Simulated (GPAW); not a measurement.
The system is ZnS (Wurtzite-2H).

```
CELL_PARAMETERS angstrom
3.81100 0.00000 0.00000
-1.90550 3.30042 0.00000
0.00000 0.00000 6.23400
ATOMIC_POSITIONS crystal
Zn 0.66667 0.33333 0.50000
Zn 0.33333 0.66667 0.00000
S 0.66667 0.33333 0.88500
S 0.33333 0.66667 0.38500
```

- Program: GPAW 26.7.0
- Task: relaxation of cell and atoms
- Functional: TASK
- Potentials or basis: GPAW PAW data sets (gpaw-data 1.2.1)
- Cutoff: 600 eV
- Basis: pw
- k mesh: 6 × 6 × 3
- Occupations: fermi-dirac, width 0.05 eV
- Spin: no spin polarisation

At the start: pressure 5.6 GPa; volume 19.60 Å³/atom.

**Question.** How do energy, volume and symmetry change on relaxing?

**Answer.** Over 8 steps the energy falls by 30.6 meV/atom and the volume is 21.17 Å³/atom (+8.0 %); space group P6_3mc (No. 186, to 0.05 Å).

The path:
```tsv
step	energy change (eV)	largest force (eV/Å)	pressure (GPa)	volume (Å³)
1	0.0000	0.3155	5.64	78.41
2	-0.0253	0.2646	4.99	78.99
3	-0.1163	0.0696	0.97	83.34
4	-0.1186	0.0880	0.53	83.92
5	-0.1203	0.0780	0.18	84.39
6	-0.1217	0.0418	-0.08	84.74
7	-0.1223	0.0071	-0.10	84.76
8	-0.1223	0.0062	-0.04	84.68
```

Final structure:
```
Zn S
1.0
     3.91274    0.00000    0.00000
    -1.95637    3.38853    0.00000
     0.00000    0.00000    6.38672
Zn S
2 2
Direct
  0.66667 0.33333 0.50467
  0.33333 0.66667 0.00467
  0.66667 0.33333 0.88033
  0.33333 0.66667 0.38033
```

Caveat: the real-space grid changes only in steps as the cell moves; the PAW data sets were made with another functional, which shifts forces and pressure a little.

Cost: the TASK cell relaxation behind this (4 atoms in its input) took 11 min of wall time on one thread of AMD EPYC 9R14 (Zen 4). The host was shared with other jobs, which can slow a run.
